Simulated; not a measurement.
**Random displacements in SnS₂**

All numbers below come from DFT PBE+D3(BJ), scalar-relativistic, plane waves, PAW. Cutoff 420 eV, Γ-centred 3×3×4 k-points, Gaussian smearing of 0.05 eV. The mesh is coarse. No spin polarisation. Energies are free energies at this smearing, counted from the undisturbed cell; pressure is positive in compression.

Zero of the scan (as given, not relaxed at this level):

```
Sn S
1.0
    -5.39745   -3.11622    0.00000
     0.00000   -6.23244    0.00000
    -1.79915   -3.11622    5.49400
Sn S
3 6
Direct
  0.66667 0.66667 0.00000
  0.33333 0.33333 0.00000
  0.00000 0.00000 0.00000
  0.24537 0.57870 0.26390
  0.91203 0.24537 0.26390
  0.57870 0.91203 0.26390
  0.42130 0.08797 0.73610
  0.08797 0.75463 0.73610
  0.75463 0.42130 0.73610
```

The atoms are displaced (Å, in the unstrained cell):

```tsv
atom	ux	uy	uz
Sn1	-0.207	-0.095	0.095
Sn2	0.086	0.080	-0.092
Sn3	0.153	-0.091	0.091
S4	-0.053	-0.341	-0.129
S5	-0.105	0.096	-0.180
S6	0.026	0.256	0.024
S7	0.006	0.128	-0.035
S8	0.145	0.240	0.227
S9	-0.051	-0.272	-0.002
```

Strain (Voigt, engineering shear): (-0.0093, -0.0020, 0.0017, 0.0104, -0.0004, 0.0025).

Question: What are the energy change, the stress and the forces?

Answer: ΔE = 510.5 meV/atom; stress (xx, yy, zz, yz, xz, xy; compression positive) (19.01, 19.25, 21.86, -1.90, 5.42, 1.77) GPa; gap on the mesh 0.44 eV.
```
atom Fx (eV/Å) Fy Fz
 Sn1       6.33   4.07   1.63
 Sn2      -3.39  -0.69  -0.52
 Sn3      -0.37   2.96  -2.50
  S4       0.74   2.60   1.45
  S5       0.08  -1.76   5.42
  S6       0.27  -4.55   2.76
  S7      -0.11  -0.64  -0.73
  S8      -4.44  -4.64  -6.89
  S9       0.89   2.66  -0.60
```

Cost: 1 run of about 0.25 core-minutes, on Intel Xeon Platinum 8259CL (Skylake/Cascade Lake) (shared hosts).